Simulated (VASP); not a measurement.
A run of VASP 6.6.1 is set up as follows.

INCAR

```
ALGO     = Normal         # electronic algorithm
EDIFF    = 1E-6           # SCF threshold, eV
EDIFFG   = -0.01          # ionic threshold
ENCUT    = 600            # plane-wave cutoff, eV
GGA      = PS             # functional
IBRION   = 2              # ionic algorithm
ISIF     = 3              # what is computed and relaxed
ISMEAR   = -1             # smearing method
LASPH    = True           # aspherical terms in the spheres
LCHARG   = False          # write CHGCAR
LREAL    = False          # projectors in reciprocal space
LWAVE    = False          # write WAVECAR
NELM     = 80             # most SCF steps
NSW      = 40             # ionic steps
PREC     = Accurate       # precision mode
SIGMA    = 0.05           # smearing width, eV
```

The input KPOINTS:

```
k-points
0
Gamma
  4 4 7
```

POSCAR

```
CaCl2
1.0
    6.4052384500      0.0000000000      0.0000000000
    0.0000000000      6.4052384500      0.0000000000
    0.0000000000      0.0000000000      4.1843254500
Ca Cl
2 4
Direct
    0.0000000000      0.0000000000      0.0000000000
    0.5000000000      0.5000000000      0.5000000000
    0.1967961300      0.8032038700      0.5000000000
    0.3032038700      0.3032038700      0.0000000000
    0.8032038700      0.1967961300      0.5000000000
    0.6967961300      0.6967961300      0.0000000000
```

Potentials or basis: VASP PAW PBE potentials, release 64 (Ca_sv, Cl).

Run with:

```console
$ cat potpaw_PBE.64/Ca_sv/POTCAR potpaw_PBE.64/Cl/POTCAR > POTCAR
$ mpirun -np 1 vasp_std > vasp.out
```

Q: Predict the relaxed cell.

A: a = 6.353 Å, b = 6.353 Å, c = 4.140 Å, α = 90.00°, β = 90.00°, γ = 90.00°.

Q: Estimate the space group after relaxing (to 0.05 Å).

A: P4_2/mnm (No. 136).

Q: Predict the band gap on the k mesh.

A: 5.26 eV, direct.

Q: Predict the relaxed volume.

A: 27.85 Å³/atom.

Final structure:
```
CELL_PARAMETERS angstrom
6.35329 0.00000 0.00000
0.00000 6.35329 0.00000
0.00000 0.00000 4.13983
ATOMIC_POSITIONS crystal
Ca 0.00000 0.00000 0.00000
Ca 0.50000 0.50000 0.50000
Cl 0.19651 0.80349 0.50000
Cl 0.30349 0.30349 0.00000
Cl 0.80349 0.19651 0.50000
Cl 0.69651 0.69651 0.00000
```

Caveat: the PAW data sets were made with another functional, which shifts forces and pressure a little; an odd mesh through Γ misses points on the zone boundary, where band edges often lie.

Time and hardware: the PBEsol cell relaxation behind this (6 atoms in its input) took 4.2 min on one MPI rank of Intel Xeon Platinum 8375C (Ice Lake). The host was shared, so the time is rough.
